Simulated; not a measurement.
**Debugging a calculation of Ti2O**

The input below was meant for crystalline Ti2O, with r2SCAN, plane waves and PAW.

```yaml
crystal:
  lattice:
    - [2.9193980238, 0.0, 0.0]
    - [-1.4596990119, 2.5282728524, 0.0]
    - [0.0, 0.0, 4.713]
  atoms:
    - { symbol: Ti, position: [0.6666666667, 0.3333333333, 0.27874] }
    - { symbol: Ti, position: [0.3333333333, 0.6666666667, 0.72126] }
    - { symbol: O, position: [0.0, 0.0, 0.0] }
basis:
  ecutwfc: 500
kpoints:
  mp_grid: { grid: [18, 18, 10] }
hamiltonian:
  xc: r2scan
  hubbard: { sites: [{ species: Fe, l: d, u_eff: 4.0 }] }
scf:
  occupations: { method: gaussian, width: 0.1 }
output:
  forces: true
  stress: true
  eigenvalues: true
```

Command:

```bash
dft run input.yaml --threads 1 --pin off --max-ram 2560MiB --backend cpu --events-out ev --progress --plain --runs-dir out
```

The program printed:

```text
Error: inconsistent input (hamiltonian.hubbard.sites[].species, crystal.atoms): hamiltonian.hubbard: Fe is not a species of this cell
```

**Question.** What is wrong, and how is it cured?

**Answer.** The fault is a Hubbard U on a species that isn't in the cell. The entry names no atom of the cell. The cure is the entry removed.

Mended input, as a difference:

```diff
 hamiltonian:
-  hubbard: { sites: [{ species: Fe, l: d, u_eff: 4.0 }] }
```

Result of the mended run: a pressure of 9.02 GPa, a largest force of 1.049 eV/Å, no gap.

Time of the mended run: 14 s on 1 thread of Intel(R) Xeon(R) 6975P-C (Granite Rapids), on a shared host, peak memory 0.6 GiB.